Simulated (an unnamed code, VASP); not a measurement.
## One calculation of SiRu, two programs

Contents of INCAR:

```
SYSTEM = SiRu
  AGGAC = 1.0
  AGGAX = 1.0
  ALDAC = 0.0
  ALDAX = 1.0
  ALGO = Normal
  EDIFF = 1E-6
  ENCUT = 520
  GGA = B5
  ISIF = 2
  ISMEAR = 0
  IVDW = 12
  LASPH = .True.
  LCHARG = .True.
  LDAU = .True.
  LDAUJ = 0 0
  LDAUL = 2 -1
  LDAUPRINT = 1
  LDAUTYPE = 2
  LDAUU = 8 0
  LELF = .True.
  LMAXMIX = 4
  LREAL = .False.
  LVHAR = .True.
  LWAVE = .False.
  NBANDS = 16
  NELM = 150
  PREC = Accurate
  SIGMA = 0.05
  VDW_A1 = 0.4298
  VDW_A2 = 4.2359
  VDW_S6 = 1.0
  VDW_S8 = 2.6996
```

KPOINTS

```
k-points
0
Gamma
  9 9 9
  0 0 0
```

File POSCAR:

```
SiRu
1.0
    2.9161240700      0.0000000000      0.0000000000
    0.0000000000      2.9161240700      0.0000000000
    0.0000000000      0.0000000000      2.9161240700
Ru Si
1 1
Direct
    0.0000000000      0.0000000000      0.0000000000
    0.5000000000      0.5000000000      0.5000000000
```

Contents of input.yaml:

```yaml
crystal:
  lattice:
    - [2.91612407, 0.0, 0.0]
    - [0.0, 2.91612407, 0.0]
    - [0.0, 0.0, 2.91612407]
  atoms:
    - { symbol: Ru, position: [0.0, 0.0, 0.0] }
    - { symbol: Si, position: [0.5, 0.5, 0.5] }
hamiltonian:
  xc: blyp
  pseudopotentials: { kind: paw }
  dispersion: d3bj
  hubbard: { sites: [{ species: Ru, l: d, u_eff: 8.0 }], double_counting: fll }
kpoints:
  mp_grid: { grid: [9, 9, 9] }
scf:
  occupations: { method: gaussian, width: 0.05 }
  n_extra_bands: 6
output:
  forces: true
  stress: true
  eigenvalues: true
  dos: { projected: false, de: 0.05, nscf_kmesh: { grid: [14, 14, 14] } }
basis:
  ecutwfc: "40.4 Ry"
```

The cell comes from a database or a generator and needn't be the stable form of this composition.

Alike in both runs: functional BLYP; dispersion D3(BJ); k mesh 9 × 9 × 9; occupations gaussian, width 0.05 eV; no spin polarisation; Hubbard terms Ru d U = 8.0 eV.

|  | VASP | unnamed code |
| --- | --- | --- |
| version | VASP 6.6.1 | unnamed code |
| potentials or method | VASP PAW PBE potentials, release 64 (Ru_pv, Si) | unnamed-code PAW |
| plane-wave cutoff (eV) | 520 | 550 |
| valence electrons in the cell | 18 | 20 |
| task | single point | density of states |

|  | VASP | unnamed code | unnamed code less VASP |
| --- | --- | --- | --- |
| gap on the k mesh at the Fermi level (eV) | none | none | - |
| pressure (GPa) | -7.9 | -7.6 | +0.24 |
| dispersion energy (meV/atom) | -1336.1 | -1336.3 | -0.15 |

The programs project onto different local orbitals, so the same U acts differently. A gap of «none» marks a metal or a gap that the smearing closes. The two sets of potentials don't hold the same shells in valence.

Caveats: U without spin polarisation on a metal has little footing; pairwise dispersion overbinds metals, which lowers pressure and volume; the U is typed as a test and isn't derived for this compound; the PAW data sets were made with another functional, which shifts forces and pressure a little (VASP); the PAW data sets come from PBE, with cores solved anew for the run's functional, which leaves a small shift of forces and pressure (unnamed code); the density of states is complete only up to the lowest level of the last band computed (unnamed code).

How long it took:

- unnamed code: 2.7 s of wall time on 1 thread of an Intel Xeon 6975P-C (Granite Rapids), started by `dft run input.yaml --threads 1 --pin off --max-ram 2560MiB --backend cpu --events-out ev --progress --plain --runs-dir out`.

Each run was timed once on a host shared with other jobs, which can slow it. A run may also have computed things that aren't shown. The unnamed code was a development build.
